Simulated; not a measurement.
YAs: strain and displacement

```
Y As
1.0
     0.00000    2.89300    2.89300
     2.89300    0.00000    2.89300
     2.89300    2.89300    0.00000
Y As
1 1
Cartesian
  0.0000 0.0000 0.0000
  2.8930 2.8930 2.8930
```

Atom numbers follow the list: Y1, As2.

Conventional cell: a = 5.786 Å, b = 5.786 Å, c = 5.786 Å, α = 90.00°, β = 90.00°, γ = 90.00°. Y (atom 1) is surrounded by 6 As at 2.89 Å. As (atom 2) is surrounded by 6 Y at 2.89 Å.

The cell is COD entry 9008767, as deposited and not checked against the literature; nothing was relaxed.

Computed with an electronic-structure code, DFT, PBE, all-electron PAW with datasets made for the crystal, scalar-relativistic.

The runs use a Γ-centred 10×10×10 k mesh, Fermi–Dirac smearing of 0.05 eV, cutoff 300 eV (chosen by the program for this cell), no spin polarisation.

The unchanged cell is at 1.62 GPa, so energy changes include a term −P ΔV where the volume moves.

In a metal, stresses and small energies carry noise from the k mesh.

x, y and z are the Cartesian axes of the cell as listed; fractional coordinates follow a strain, and an engineering shear is twice the off-diagonal strain component.

**Question.** With this change (x and y strained by -1.5 %, z held), what becomes of the energy and stress?

**Answer.** Energy change +15 meV/atom; stress change (xx, yy, zz, yz, xz, xy) 3.63, 3.63, 0.81, 0.00, 0.00, 0.00 GPa, compression positive.

**Question.** With this change (xy engineering shear strain of +1 %), what becomes of the energy and stress?

**Answer.** Energy change under 1 meV/atom; stress change (xx, yy, zz, yz, xz, xy) 0.00, 0.00, 0.00, 0.00, 0.00, -0.38 GPa, compression positive.

**Question.** With this change (atom 2 (As) moved by (0.0289, 0.0289, 0.0289) Å), what becomes of the energy and stress and forces?

**Answer.** Energy change +3 meV/atom; stress change (xx, yy, zz, yz, xz, xy) 0.07, 0.07, 0.07, -0.03, -0.03, -0.03 GPa, compression positive; change of the force on As2 (-0.146, -0.146, -0.146) eV/Å.

**Question.** What force constant does this one finite step give for As2 along its displacement (all its periodic images move with it)?

**Answer.** k = −ΔF·u/|u|² = 5.07 eV/Å², so the force pulls the atom back.

Run times: 4 timed runs behind this (inputs of 2 atoms) took 11 to 22 s of wall time each, on one thread (processor not recorded). The program was a development build.
